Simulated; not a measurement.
**BaO2 under pressure: fit and missing row**

BaO2, I4/mmm, a = 3.835 Å, c = 6.924 Å. The structure is a Materials Project entry; whether it is the stable form wasn't checked. The program: PBE, PAW, 420 eV, Γ-centred 10×10×10 mesh on 3 atoms, Gaussian smearing 0.02 eV; no spin polarisation. Cell and atoms are relaxed at each pressure, and no other structure is tried, so the rows at high pressure may lie past a change of phase.

```
V (Å³/atom) P (GPa)
          ?    59.99
     13.271    30.00
     14.560    15.00
     15.445     8.00
     16.299     3.01
     16.975    -0.01
     17.885    -2.99
```

Task: Take V0 = 16.975 Å³/atom, count pressures from its P0 = -0.01 GPa, fit the third-order Birch–Murnaghan form to the other rows, and predict the missing volume.

Result: With the Eulerian strain f = ½[(V0/V)^(2/3) − 1] and y = (P − P0)/[3f(1 + 2f)^(5/2)], the form is the line y = B0 + 1.5 B0 (B0′ − 4) f. Rows (f, y): 0.08917, 74.4; 0.05386, 71.9; 0.03250, 70.2; 0.01373, 68.5; -0.01711, 63.3. Means f = 0.03443, y = 69.660; Σ(Δf)² = 0.006463, ΣΔfΔy = 0.6538; the slope is their ratio. y = 66.18 + 101.2 f GPa, so B0 = 66.2 GPa and B0′ = 4 + 2 × (101.2)/(3 × 66.18) = 5.02. P = 59.99 GPa is met at f = 0.13664 (y = 80.01), so V = V0 (1 + 2f)^(−3/2) = 11.815 Å³/atom. The run gave 11.732 Å³/atom, so the fit is 0.083 Å³/atom too high, 1.3 % of the span of the series, against an rms of 0.014 Å³/atom on the fitted rows. The row lies outside the fitted range. A fourth-order term fitted to the same rows gives P = 57.73 GPa at this row's volume (the line 62.26, the run 59.99), no gain. With a term in f² added B0′ becomes 5.48, so this figure hangs on the form.

The mesh isn't the same in all rows (10×10×10, 12×12×12).

Timing: 14 of the runs behind this (inputs of 3 atoms) took 3.9 to 28 s of wall time each (median 11 s), on one thread (processor not recorded). Of these: PBE cell relaxation, 20 s. The program was a development build.
